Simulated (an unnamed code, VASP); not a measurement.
# LiF (60-degree jump of the V_K centre in LiF): VASP beside the unnamed code, part 3 of 3

Aim: how closely do two programs agree when they are given the same cell, functional and k mesh? The unnamed-code run is a path of several images between two structures; VASP solves one of them, and the two are compared there.

VASP 6.6.1 and the unnamed code.

So far. Step 6 (VASP: single point, PBE0, pair 2): The run ends at a pressure of -7.50 GPa, with forces up to 0.059 eV/Å.

In doubt: the hybrid run may have settled on a false gap or state (unnamed code), so the values of those runs are not to be relied on.

## 9. VASP: single point, PBE0, pair 3

Level of this step: PBE0, spin-polarised from a ferromagnetic start; plane waves and PAW (Li_sv, F) (VASP).

The same cell, functional, mesh and smearing now go to VASP, with its own data sets.

The run reads the wave functions of an earlier VASP run, which isn't shown here.

Contents of INCAR:

```
SYSTEM = LiF
PREC = Accurate
ENCUT = 650
EDIFF = 1E-06
NELM = 100
ISMEAR = -1
SIGMA = 0.01
LREAL = Auto
ALGO = Normal
LHFCALC = .TRUE.
AEXX = 0.25
GGA = PE
LASPH = .TRUE.
NELECT = 159
NBANDS = 101
ISPIN = 2
MAGMOM = -0 -0 -0 -0 -0 -0 -0 -0 -0 -0 -0 -0 -0 -0 -0 -0 0.01 0.14 0.02 0.06 0.14 0.03 0.01 0.02 0.02 0.01 0.39 0.01 0.06 0.02 0.01 0.1
PRECFOCK = Fast
LORBIT = 11
LWAVE = .FALSE.
LCHARG = .FALSE.
ISIF = 2
NUPDOWN = 1
```

Contents of POSCAR:

```
LiF
1.0
   -4.0671287502      4.0671287502      4.0671287502
    4.0671287502     -4.0671287502      4.0671287502
    4.0671287502      4.0671287502     -4.0671287502
Li F
16 16
Direct
    0.9874401566      0.0046311541      0.9882553509
    0.9984513645      0.2501906289      0.7495516339
    0.9979548226      0.4989122855      0.4987699246
    0.9802006514      0.7316784599      0.2492901165
    0.2492329509      0.0014688495      0.7500481758
    0.2276837191      0.2501906289      0.5203192793
    0.2329996315      0.4957499808      0.2338147028
    0.2484750452      0.7316784599      0.9810157227
    0.5141881727      0.0046311541      0.5150033669
    0.5195040850      0.2501905060      0.2284987904
    0.4979548533      0.4989124084      0.9987700168
    0.4987127589      0.7687027365      0.7678023470
    0.7492329816      0.0014688495      0.2500481451
    0.7487364396      0.2501905060      0.9992664358
    0.7597476475      0.4957499808      0.7605627188
    0.7669871528      0.7687027365      0.4995279532
    0.9991084620      0.9967612287      0.4954651362
    0.9880407032      0.2501905060      0.2433043212
    0.0041051073      0.5112131009      0.0049203016
    0.9960694630      0.7501906597      0.7519336583
    0.2863570522      0.0757169293      0.2871722465
    0.2424891270      0.2501905060      0.9888558974
    0.2525378622      0.5036199063      0.7488944135
    0.2511184334      0.7501905367      0.4968845650
    0.4946499419      0.9967612287      0.9999236562
    0.5046985542      0.2501905060      0.7599621723
    0.4608307519      0.4246642057      0.4616458232
    0.4960693708      0.7501905367      0.2519336276
    0.7430826968      0.9891680341      0.7438977681
    0.7591469780      0.2501905060      0.5055137485
    0.7480793422      0.5036199063      0.2533529336
    0.7511184641      0.7501905367      0.9968845343
```

Contents of KPOINTS:

```
Automatic mesh
0
Gamma
1 1 1
0 0 0
```

The projector-augmented-wave data sets are Li_sv and F (PBE family, release 64).

Run with:

```sh
export OMP_NUM_THREADS=3
mpirun -np 1 vasp_gam
```

What it wrote:

```text
[... set-up lines as in an earlier step ...]
 entering main loop
       N       E                     dE             d eps       ncg     rms          rms(c)
DAV:   1    -0.189447226751E+03   -0.18945E+03   -0.28994E+00   456   0.829E+00    0.148E+00
DAV:   2    -0.189530628672E+03   -0.83402E-01   -0.40858E-01   528   0.233E+00    0.845E-01
DAV:   3    -0.189525004821E+03    0.56239E-02   -0.63756E-02   520   0.106E+00    0.561E-01
DAV:   4    -0.189522167511E+03    0.28373E-02   -0.70426E-03   520   0.351E-01    0.375E-01
[...]
DAV:  11    -0.189518957982E+03    0.47588E-05   -0.53724E-06   464   0.118E-02    0.114E-02
DAV:  12    -0.189518956457E+03    0.15251E-05   -0.26028E-06   376   0.801E-03    0.736E-03
DAV:  13    -0.189518956052E+03    0.40444E-06   -0.13597E-06   328   0.552E-03
   1 F= -.18951896E+03 E0= -.18951896E+03  d E =-.328710E-12  mag=     1.0000
```

OUTCAR, selected parts (step 9):

```text
  Total      -10.5577231    -10.6946397    -10.5576571      0.0113962      0.0142364     -2.1481990
  in kB      -62.8574986    -63.6726589    -62.8571061      0.0678496      0.0847593    -12.7897288
  external PRESSURE =     -63.1290879 kB  Pullay stress =       0.0000000 kB

 POSITION                                       TOTAL-FORCE (eV/Angst)
 -----------------------------------------------------------------------------------
      0.02215      8.01657      0.01552         0.001476      0.028917      0.003409
      0.00525      6.09180      2.02986         0.012812     -0.004081     -0.012214
     -0.00111      4.05823      4.05939         0.003962     -0.002021      0.001725
      0.00312      2.02467      5.94854         0.000462      0.000257      0.016723
      2.04285      4.05823     -2.03091        -0.001862     -0.001475     -0.003747
      2.20774      2.02467     -0.17263        -0.025573      0.000861      0.024727
      2.01959     -0.11768      2.01296        -0.003142      0.028152     -0.001522
      5.95517      2.02467     -0.00351         0.014302     -0.000806      0.000755
      0.02215      4.16702      0.01552         0.004110     -0.028285      0.003654
     -0.16600      2.02467      2.20111         0.024187     -0.000466     -0.022918
      4.06602      4.05823     -0.00774         0.004064     -0.002039      0.001768
      4.22084      2.02467      2.03199        -0.017776     -0.000116     -0.000861
     -2.02428      4.05823      2.03622        -0.001795     -0.001459     -0.003681
      2.03649      6.09180     -0.00138        -0.010057     -0.004839      0.010709
[...]
-----------------------------------------------------------------------------------
    total drift:                                0.003474     -0.033807     -0.004174

  FREE ENERGIE OF THE ION-ELECTRON SYSTEM (eV)
  ---------------------------------------------------
  free  energy   TOTEN  =      -189.5189560523 eV

  energy  without entropy=     -189.5189560523  energy(sigma->0) =     -189.51895605

 magnetization (x)
# of ion       s       p       d       tot
------------------------------------------
    1       -0.000  -0.000   0.000  -0.000
    2       -0.000  -0.000   0.000  -0.000
    3       -0.000  -0.000   0.000  -0.000
    4       -0.000  -0.000   0.000  -0.000
    5       -0.000  -0.000   0.000  -0.000
    6       -0.001  -0.001   0.000  -0.002
    7       -0.000  -0.000   0.000  -0.000
    8       -0.000  -0.000   0.000  -0.000
    9       -0.000  -0.000   0.000  -0.000
   10       -0.001  -0.001   0.000  -0.002
   11       -0.000  -0.000   0.000  -0.000
   12       -0.000  -0.000   0.000  -0.000
   13       -0.000  -0.000   0.000  -0.000
[...]
--------------------------------------------------
tot          0.011   0.930   0.000   0.941

[... 2 parts as in an earlier step ...]

[... 1 further part left out ...]
[key lines of the parts left out:]
E-fermi :  -3.0654
```

The run ends at a pressure of -6.31 GPa, with forces up to 0.036 eV/Å.

## 10. Side by side

The largest component of a force difference here is 39 meV/Å. Moments aren't recorded for both runs of this pair, so they may hold unlike magnetic states. The cell carries a charge of +1 e against a uniform background, so its pressure also hangs on how the neutralising background is counted, and in a defect's cell a gap may be the spacing between its levels.

## 11. Outcome

```yaml
r_m_s_force_difference_single_point_pbe0_pair_1: 10 meV/Å
r_m_s_force_difference_single_point_pbe0_pair_2: 14 meV/Å
r_m_s_force_difference_single_point_pbe0_pair_3: 10 meV/Å
```

What this shows: The r.m.s. force difference is 14 meV/Å (single point, PBE0, pair 2), beyond the 12 meV/Å picked in this series as the mark of a large difference. What causes the difference of the single point, PBE0, pair 2 pair stays open here. Such differences can come from data sets, numerical settings and the points named under the comparisons, not from the functional's error against experiment.

[Lines on the potential files, build, host, timing and source positions are cut from VASP's logs without a mark.]

[Logs are printed without paths, hosts, clocks, repeated set-up lines and the standing remarks that a program may print on its own settings, such as how far it seeks lower states.]

[Hosts, paths, dates, database ids (printed as entryN), source tags and the programs' standing remarks are cut or masked in the printed files.]

[VASP runs that did not converge can be left out without a line of their own.]
